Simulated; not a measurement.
**What moves the field gradients of Ca₃WO₆?**

Cell of run 1: a COD entry, atoms as given.

Space group P2_1/c (No. 14); a = 5.5518, b = 5.8100, c = 9.7278 Å, β = 124.61°.

```
site  Wyckoff  site symmetry       x       y       z
 Ca1       4e              1  0.2294  0.4431  0.7442
 Ca5       2c             -1  0.0000  0.5000  0.0000
   W       2b             -1  0.5000  0.0000  0.0000
  O9       4e              1  0.2641  0.7249  0.9306
 O13       4e              1  0.1676  0.1755  0.9505
 O17       4e              1  0.3870  0.0526  0.7746
```

One atom of each set is listed.

Relaxed positions (PBE, cell held):

Ca1 (0.2276, 0.4424, 0.7435)
Ca5 (0.0000, 0.5000, 0.0000)
W (0.5000, 0.0000, 0.0000)
O9 (0.2607, 0.7234, 0.9276)
O13 (0.1643, 0.1761, 0.9483)
O17 (0.3919, 0.0545, 0.7748)

All runs are DFT with the program (plane waves and PAW, scalar-relativistic unless spin–orbit coupling is named, Γ-centred meshes, Fermi–Dirac smearing where given) in this cell.

Run 1: PBE, atoms as given; 420 eV, 5×4×3 k-points, smearing 0.02 eV.
Run 2: PBE, atoms relaxed; 420 eV, 5×4×3 k-points, smearing 0.02 eV.
Run 3: r2SCAN, at the relaxed atoms; 500 eV, 5×4×3 k-points, smearing 0.02 eV.

```
run  Ca1 V_zz (η)    W V_zz (η)   O9 V_zz (η)  O13 V_zz (η)  O17 V_zz (η)
  1  -2.68 (0.61)  -4.97 (0.79)  -1.39 (0.06)   1.22 (0.58)  -0.92 (0.88)
```

The results of the other runs, out of order. V_zz in 10²¹ V/m²; 5 of the 6 sets of like atoms are followed.

| result | Ca1 V_zz (η) | W V_zz (η) | O9 V_zz (η) | O13 V_zz (η) | O17 V_zz (η) |
| --- | --- | --- | --- | --- | --- |
| A | -2.84 (0.72) | -5.46 (0.77) | -1.67 (0.32) | -1.23 (0.79) | 1.24 (0.57) |
| B | -2.77 (0.72) | -5.35 (0.75) | -1.55 (0.19) | 1.14 (0.80) | 1.01 (0.89) |

Problem. Which result belongs to which run?

Solution. A is run 3, B is run 2. Taken one at a time, the positions of the atoms (as given or relaxed) move the tensors on these sites by up to 1.64 (largest principal value of the change, on W), the functional (r2SCAN with its higher cutoff) by 0.27 (W). On some sites the largest principal value moves to another axis from run to run, and the sign of V_zz can flip with it. On O17 η is near 1, so the change of sign is little more than a relabelling of axes.

Without spin–orbit coupling the gradients at and beside W can be off by some per cent, at some sites by more. In runs 1, 3 the atoms aren't at the calculated equilibrium (largest force 0.47, 0.34 eV/Å).

Time and hardware: 3 timed runs behind this (inputs of 20 atoms) took 29 to 96 s of wall time each, on one thread of Intel Xeon 6975P-C (Granite Rapids). Launch command: `dft run input.yaml --threads 1 --pin off --max-ram 3072MiB --backend cpu --events-out ev --progress --plain --runs-dir out`. The hosts were shared, and the program was a development build.
